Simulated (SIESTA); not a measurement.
**MgZnO2 under changes of volume**

One of the cells (10.119 Å³/atom); the others are scaled copies at fixed shape and fractional positions:

```
Zn Mg O
1.0
     1.53189    0.88444    4.97923
    -1.53189    0.88444    4.97923
     0.00000   -1.76888    4.97923
Zn Mg O
1 1 2
Direct
  0.50000 0.50000 0.50000
  0.00000 0.00000 0.00000
  0.74709 0.74709 0.74709
  0.25291 0.25291 0.25291
```

The cell comes from a database or a generator and needn't be the stable form of this composition.

```yaml
Program: SIESTA 5.4.2
Functional: PBE
Potentials_or_basis: PseudoDojo 0.4 standard (PBE files)
Basis: DZP (energy shift 0.003 Ry; two zetas on semicore shells)
Grid_cutoff: 800 Ry
Energy_shift: 0.003 Ry
k_mesh: 10 × 10 × 10
Occupations: fermi-dirac, width 0.05 eV
Spin: no spin polarisation
```

```tsv
volume (Å³/atom)	energy over the lowest point (meV/atom)	pressure (GPa)	gap on the mesh (eV)	largest force (eV/Å)
9.326	?	?	?	?
9.524	11.15	8.3	2.69	0.107
9.722	2.94	4.8	2.56	0.112
10.119	0.00	-2.2	2.31	0.155
10.318	4.36	-4.8	2.19	0.168
10.516	11.79	-7.2	2.08	0.167
```

What does the run at 9.326 Å³/atom give?

Energy over the lowest point 23.95 meV/atom; pressure 12.5 GPa; gap on the mesh 2.83 eV; largest force 0.095 eV/Å.

Worked out: A Birch-Murnaghan fit of order 3 (a polynomial in V^(-2/3)) to the other rows has its minimum at 9.99 Å³/atom with B0 = V·E''(V) = 161 GPa and B' = 5.5 at fixed shape and positions, which overstates the stiffness. It gives 24.74 meV/atom at 9.326 Å³/atom, against the run's 23.95, and -dE/dV = 13.3 GPa, against 12.5. A straight line through the other rows of the gap, of slope -6.18 eV per unit of ln V, extrapolates to 2.82 eV, against the run's 2.83.

Energies are extrapolated to zero smearing.

Caveats: short orbitals over semicore shells can move pressures by several GPa; the valence orbitals were made in a potential fitted to the semicore shell under them, which widens gaps by tenths of an eV or more; the basis of atomic orbitals isn't converged, which shifts pressures, moduli and gaps.

A mesh can miss the band edges.

Timing: 6 timed runs behind this (PBE single point; inputs of 4 atoms) took 2.8 to 3.4 min of wall time each (median 2.9 min), on one thread of Arm Neoverse V1. Launch command of the longest: `siesta MgZnO2.fdf > MgZnO2.out 2>&1`. The hosts were shared, so the times are rough.
